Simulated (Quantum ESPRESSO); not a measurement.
## SnIr: equation of state with PBE

The system is SnIr.

```xyz
4
Lattice="3.9800 0.0000 0.0000 -1.9900 3.4468 0.0000 0.0000 0.0000 5.5560" Properties=species:S:1:pos:R:3 pbc="T T T"
Ir    0.0000    0.0000    2.7780
Ir    0.0000    0.0000    0.0000
Sn    1.9900    1.1489    4.1670
Sn    0.0000    2.2979    1.3890
```

```json
{
 "Program": "Quantum ESPRESSO 7.5",
 "Task": "equation of state",
 "Functional": "PBE",
 "Potentials or basis": "SSSP 1.3 efficiency PBE",
 "Cutoff": "816 eV",
 "Density cutoff": "6531 eV",
 "k mesh": "8 × 8 × 5",
 "Occupations": "fermi-dirac, width 0.05 eV",
 "Spin": "no spin polarisation"
}
```

```json
{"Equilibrium volume": "19.95 Å³/atom", "Bulk modulus at fixed shape and positions": "156 GPa", "Pressure derivative of the bulk modulus": "5.0"}
```

Energy against volume, from the lowest point:
| volume (Å³/atom) | energy (meV/atom) |
| --- | --- |
| 17.911 | 125.45 |
| 18.292 | 79.40 |
| 18.673 | 45.01 |
| 19.055 | 21.06 |
| 19.436 | 6.40 |
| 19.817 | 0.00 |
| 20.198 | 0.98 |

All runs of the series together: 7.1 min on 2 threads of Arm Neoverse V1, on a shared host.

Caveat: the cell was scaled at fixed shape and fractional positions, which overstates the stiffness of a crystal with free parameters, most of all of layers and chains. The run has no spin-orbit coupling, so splittings on Ir are missing.
